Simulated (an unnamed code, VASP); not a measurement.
Two plane-wave programs on AlCu3

```
CELL_PARAMETERS angstrom
3.63738 0.00000 0.00000
0.00000 3.63738 0.00000
0.00000 0.00000 3.63738
ATOMIC_POSITIONS crystal
Al 0.00000 0.00000 0.00000
Cu 0.50687 0.50000 0.00000
Cu 0.50000 0.00000 0.50000
Cu 0.00000 0.50000 0.50000
```

The cell comes from a database or a generator and needn't be the stable form of this composition.

Alike in both runs: task single point; functional PBE; k mesh 6 × 6 × 6; no spin polarisation.

```csv
,VASP,unnamed code
version,VASP 6.6.1,unnamed code
potentials or method,"VASP PAW PBE potentials, release 64 (Al, Cu)","plane waves, PAW"
plane-wave cutoff (eV),520,470
occupations,"fermi-dirac, width 0.1 eV",fermi-dirac
valence electrons in the cell,36,60
```

|  | VASP | unnamed code | unnamed code less VASP |
| --- | --- | --- | --- |
| rms of the force components (eV/Å) | 0.062 | 0.062 | -0.0002 |

Atom by atom the forces differ by 0.000 eV/Å (rms over components). The two sets of potentials don't hold the same shells in valence.
